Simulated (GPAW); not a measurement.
TiRh:

```
Rh Ti
1.0
     3.11520    0.00000    0.00000
     0.00000    3.11520    0.00000
     0.00000    0.00000    3.11520
Rh Ti
1 1
Direct
  0.00000 0.00000 0.00000
  0.50000 0.50000 0.50000
```

The cell comes from a database or a generator and needn't be the stable form of this composition.

| Property | Result |
| --- | --- |
| Program | GPAW 26.7.0 |
| Task | single point |
| Functional | PBE |
| Potentials or basis | GPAW PAW data sets (gpaw-data 1.2.1) |
| Cutoff | 600 eV |
| Basis | pw |
| k mesh | 9 × 9 × 9 |
| Occupations | fermi-dirac, width 0.05 eV |
| Spin | no spin polarisation |

On this cell: pressure -0.2 GPa; largest force zero by symmetry; band gap on the k mesh none (metal or under the smearing width).

The same run follows on a disturbed copy (atoms moved at random, drawn with an rms of 0.05 Å):

```
CELL_PARAMETERS angstrom
3.11520 0.00000 0.00000
0.00000 3.11520 0.00000
0.00000 0.00000 3.11520
ATOMIC_POSITIONS crystal
Rh 0.99062 0.00905 0.01545
Ti 0.50750 0.49738 0.48607
```

**Question.** What does the disturbed cell give?

**Answer.** The energy (extrapolated to zero smearing) moves by +12.5 meV/atom; pressure 0.4 GPa; largest force 0.451 eV/Å; band gap on the k mesh none (metal or under the smearing width).

Forces on the atoms (eV/Å):
```
Rh   0.214 -0.148 -0.368
Ti  -0.214  0.148  0.368
```

Stress tensor (GPa, compression positive):
```
 0.58 -0.08 -0.19
-0.08  0.71  0.14
-0.19  0.14  0.06
```

Timing: of two timed runs behind this (PBE single point; inputs of 2 atoms), the shorter took 22 s of wall time and the longer 3.5 min, on one thread of Arm Neoverse V1. The hosts were shared, so the times are rough.
